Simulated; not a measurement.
The system is CsFe2As2.

```xyz
5
Lattice="-1.8358 1.8358 8.0064 1.8358 -1.8358 8.0064 1.8358 1.8358 -8.0064" Properties=species:S:1:pos:R:3 pbc="T T T"
Cs    0.0000    0.0000    0.0000
As    0.0000    0.0000    5.5143
As    0.0000    0.0000   10.4986
Fe    1.8358    0.0000    4.0032
Fe    0.0000    1.8358    4.0032
```

The cell is a database's computed one.

Alike in all runs: program unnamed; functional PBEsol; potentials or basis built-in PAW; cutoff 420 eV (not typed: the program's choice for these potentials); k mesh 10 × 10 × 10; occupations fermi-dirac, width 0.05 eV.

The same cell was started in several ways:

```tsv
start	free energy over the lowest (meV/atom)	net moment (μB)	site or absolute moments (μB)	gap
collinear spin, ferrimagnetic start of up to 3 μB	0.0	1.98	Cs -0.01; As -0.08; Fe +1.14	none (metal or under the smearing width)
collinear spin, ferromagnetic start of up to 4.5 μB	0.0	1.98	Cs -0.01; As -0.08; Fe +1.14	none (metal or under the smearing width)
collinear spin, random start of up to 2.4 μB	0.0	1.98	Cs -0.01; As -0.08; Fe +1.14	none (metal or under the smearing width)
collinear spin, ferromagnetic start of up to 3 μB	0.0	1.98	Cs -0.01; As -0.08; Fe +1.14	none (metal or under the smearing width)
no spin polarisation	33.1	-	-	none (metal or under the smearing width)
```

Allowing spin polarisation gains 33 meV/atom. A still lower state may exist.

Caveats: the starting moments weren't kept (some runs); forces of over 1 eV/Å show positions far from the minimum, so gaps and moduli don't describe the material at rest (some runs).

Cost: 5 timed runs behind this (PBEsol single point; inputs of 5 atoms) took 14 s to 2 min of wall time each (median 49 s), on 2 threads of Arm Neoverse V2. Launch command: `dft run input.yaml --threads 2 --pin off --max-ram 5632MiB --backend cpu --events-out ev --progress --plain --runs-dir out`. The hosts were shared, and the program was a development build.
